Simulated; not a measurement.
## What spin–orbit coupling does to the bands of CdAu

```yaml
crystal:
  lattice:
    - [3.34000, 0.00000, 0.00000]
    - [0.00000, 3.34000, 0.00000]
    - [0.00000, 0.00000, 3.34000]
  atoms:
    - { symbol: Cd, position: [0.50000, 0.50000, 0.50000] }
    - { symbol: Au, position: [0.00000, 0.00000, 0.00000] }
```

Atom numbers follow the list: Cd1, Au2.

The structure is an experimental refinement, used without relaxation. It was measured hot, at 673 K.

Methods: DFT, PBE, all-electron LAPW, scalar-relativistic; DFT, PBE, all-electron LAPW, Dirac equation with spin-orbit coupling.

Sampling and basis: a Γ-centred 10×10×10 k mesh, Fermi–Dirac smearing of 0.03 eV, basis error target 0.5 meV/atom, no spin polarisation.

Levels between -6 and 4 eV, each run counted from its own valence-band top where it has a gap, else its Fermi level. Scalar levels are listed once for both spins; with the coupling every spinor state is counted. Levels near the edges of the range can cross them.

(1) At Γ (0.000, 0.000, 0.000) the scalar-relativistic levels are -4.94 (×2), -3.65 (×3). What are they with spin–orbit coupling?

(2) At M (0.500, 0.500, 0.000) the scalar-relativistic levels are -5.95, -4.62, -3.83 (×2), -3.25, -1.61 (×2), 0.40, 2.38. What are they with spin–orbit coupling?

(3) At X (0.000, 0.500, 0.000) the scalar-relativistic levels are -5.25, -4.80, -4.59 (×2), -3.87, -2.64. What are they with spin–orbit coupling?

Answers

(1) -5.31 (×4), -3.65 (×4), -3.00 (×2), 3.79 (×2).

(2) -5.08 (×2), -3.82 (×2), -3.70 (×2), -2.93 (×2), -1.88 (×2), -1.45 (×2), 0.43 (×2), 2.44 (×2).

(3) -5.71 (×2), -5.07 (×2), -4.81 (×2), -4.24 (×2), -3.55 (×2), -2.46 (×2).

Time and hardware: of two timed runs behind this (inputs of 2 atoms), the shorter needed 8.8 s of wall time and the longer 4.1 min, on one thread of Arm Neoverse V2 (where recorded). Launch command of the longer: `dft run input.yaml --threads 1 --pin off --max-ram 2048MiB --backend cpu --events-out ev --progress --plain --runs-dir out`. Some hosts were shared, so the times are rough. The program was a development build.
